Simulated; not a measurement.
## NaScSi2O6: field gradients at two levels of theory

Cell: a computed structure from the Materials Project (it need not be an observed phase), atoms as given.

Space group C2/c (No. 15); a = 9.9986, b = 9.1545, c = 5.4213 Å, β = 107.61°.

```csv
site,Wyckoff,site symmetry,x,y,z
Na,4e,2,0.5000,0.8003,0.2500
Sc,4e,2,0.5000,0.3944,0.2500
Si,8f,1,0.7096,0.0867,0.2552
O9,8f,1,0.6508,0.0040,0.4758
O13,8f,1,0.6396,0.2468,0.1960
O17,8f,1,0.8818,0.9212,0.8545
```

One atom of each set is listed; the run and its k-mesh use a cell of 20 atoms with edges of 6.78, 6.78, 5.42 Å.

First run. Computed with an electronic-structure code: DFT, PBE, plane waves and PAW, scalar-relativistic, 420 eV cutoff, Γ-centred 3×3×4 k-points, Fermi–Dirac smearing 0.02 eV.

```json
{"site": "Na", "V_zz (10²¹ V/m²)": "1.24", "η": "0.41"}
{"site": "Sc", "V_zz (10²¹ V/m²)": "1.19", "η": "0.41"}
{"site": "Si", "V_zz (10²¹ V/m²)": "-3.17", "η": "0.13"}
{"site": "O9", "V_zz (10²¹ V/m²)": "9.30", "η": "0.13"}
{"site": "O13", "V_zz (10²¹ V/m²)": "5.60", "η": "0.12"}
{"site": "O17", "V_zz (10²¹ V/m²)": "5.38", "η": "0.30"}
```

Second run. The same atoms and settings, except that the functional is r2SCAN and the cutoff is 500 eV.

(1) Given the first result, estimate the second.

Answers

(1) 

| site | V_zz | η | change of V_zz |
| --- | --- | --- | --- |
| Na | 1.30 | 0.40 | +0.06 |
| Sc | 1.10 | 0.42 | -0.09 |
| Si | -3.18 | 0.12 | -0.01 |
| O9 | 9.24 | 0.13 | -0.06 |
| O13 | 5.50 | 0.12 | -0.10 |
| O17 | 5.34 | 0.30 | -0.04 |

The largest change of V_zz is on O13, from 5.60 to 5.50. In per cent, |V_zz| changes by +5 on Na, -7 on Sc, 0 on Si, -2 to -1 on O (all sites that start above 0.5).

For the second run: At this cell the r2SCAN pressure is -5 GPa, so with r2SCAN the cell would shrink if it were relaxed. The entry's cell may itself be off. The largest force is 0.4 eV/Å, so the atoms aren't at the calculated equilibrium and relaxing them would move these values.

Run times: of two timed runs behind this (inputs of 20 atoms), the shorter took 34 s of wall time and the longer 64 s, on one thread of Arm Neoverse V1. Launch command: `dft run input.yaml --threads 1 --pin off --max-ram 2560MiB --backend cpu --events-out ev --progress --plain --runs-dir out`. The hosts were shared with other jobs. The program was a development build.
